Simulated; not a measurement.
# MnSe under changes of volume

One of the cells (20.443 Å³/atom); the others are scaled copies at fixed shape and fractional positions:

```xyz
2
Lattice="0.0000 2.7343 2.7343 2.7343 0.0000 2.7343 2.7343 2.7343 0.0000" Properties=species:S:1:pos:R:3 pbc="T T T"
Se    2.7343    2.7343    2.7343
Mn    0.0000    0.0000    0.0000
```

The cell is a database's computed one.

```yaml
Program: an electronic-structure code
Functional: LDA
Potentials_or_basis: all-electron LAPW, scalar-relativistic
Cutoff: 232 eV (chosen from the basis error)
Basis_error_allowed: 0.001 eV/atom
k_mesh: 8 × 8 × 8
Occupations: fermi-dirac, width 0.05 eV
Spin: collinear spin, ferromagnetic start
Starting_moments: "[0.0, 4.0] μB"
```

```tsv
volume (Å³/atom)	energy over the lowest point (meV/atom)	pressure (GPa)	moment (μB per cell)
19.216	0.00	-6.5	4.54
19.625	17.43	-7.4	4.59
20.034	37.37	-8.3	4.63
20.443	?	?	?
20.851	83.77	-10.0	4.67
21.260	110.30	-10.7	4.69
21.669	138.45	-11.2	4.72
```

Problem. What does the run at 20.443 Å³/atom give?

Solution. Energy over the lowest point 59.45 meV/atom; pressure -9.2 GPa; moment 4.65 μB per cell.

Worked out: A Birch-Murnaghan fit of order 3 (a polynomial in V^(-2/3)) to the other rows has no minimum within the range. It gives 59.54 meV/atom at 20.443 Å³/atom, against the run's 59.45, and -dE/dV = -9.1 GPa, against -9.2. A parabola through the other rows of the moment, of slope 0.0681 μB per Å³/atom there, gives 4.65 μB, against the run's 4.65.

Energies are extrapolated to zero smearing.

Caveats: a cell with one magnetic atom can't hold antiferromagnetic order, which such compounds often take.

Time and hardware: 7 timed runs behind this (LDA single point; inputs of 2 atoms) took 7.8 to 8.2 s of wall time each (median 8.1 s), on 2 threads of Arm Neoverse V2. Launch command: `dft run input.yaml --threads 2 --pin off --max-ram 6144MiB --backend cpu --events-out ev --progress --plain --runs-dir out`. The hosts were shared, and the program was a development build.
